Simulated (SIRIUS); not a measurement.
Runs of SIRIUS 7.10.0 on TiSeS. The typed cell holds 3 atoms: a = 3.524 Å, b = 3.528 Å, c = 6.101 Å, α = 89.67°, β = 89.89°, γ = 120.84°. The cell comes from a database or a generator and needn't be the stable form of this composition.

| potentials or basis | cutoff (eV) | radial cutoff for the potentials' integrals | gap on the mesh (eV) | pressure (GPa) | largest force (eV/Å) |
| --- | --- | --- | --- | --- | --- |
| PseudoDojo 0.5 PBE stringent (scalar relativistic) | 1416 | 6.5 bohr | none | 0.6 | 0.49 |
| PseudoDojo 0.4 PBE stringent (scalar relativistic) | 1416 | 6.5 bohr | none | 0.6 | 0.49 |
| SSSP 1.3.0 PBE efficiency | 828 | - | none | (a) | 0.50 |
| SPMS 1.0 PBE (norm-conserving) | 1177 | 6.5 bohr | none | 0.5 | 0.49 |
| SG15 1.2 PBE (norm-conserving) | 1177 | 6.5 bohr | none | 0.6 | 0.51 |
| PseudoDojo 0.4.1 PBE standard (scalar relativistic) | 1177 | 6.5 bohr | none | 0.5 | 0.49 |
| GBRV 1.5 PBE (ultrasoft) | 557 | - | none | 0.5 | 0.50 |

Alike in all rows: task single point; level PBE; no spin polarisation; cell as given; k mesh 4 × 4 × 2; smearing fermi-dirac 0.05 eV; the mesh is coarse, so values aren't converged.

Q: Fill in the values left out.

A: (a) 0.4.

Caveats: all runs use coarse meshes.

A k mesh can miss the band edges, and the runs leave out spin-orbit coupling on Se.

A gap of «none» marks a metal or a gap under the smearing width.

The runs don't all hold the same shells in valence.

Cost: 7 timed runs behind this (PBE single point; inputs of 3 atoms) took 44 s to 3.2 min of wall time each (median 2.1 min), on one thread of Arm Neoverse V1. The hosts were shared, so the times are rough.
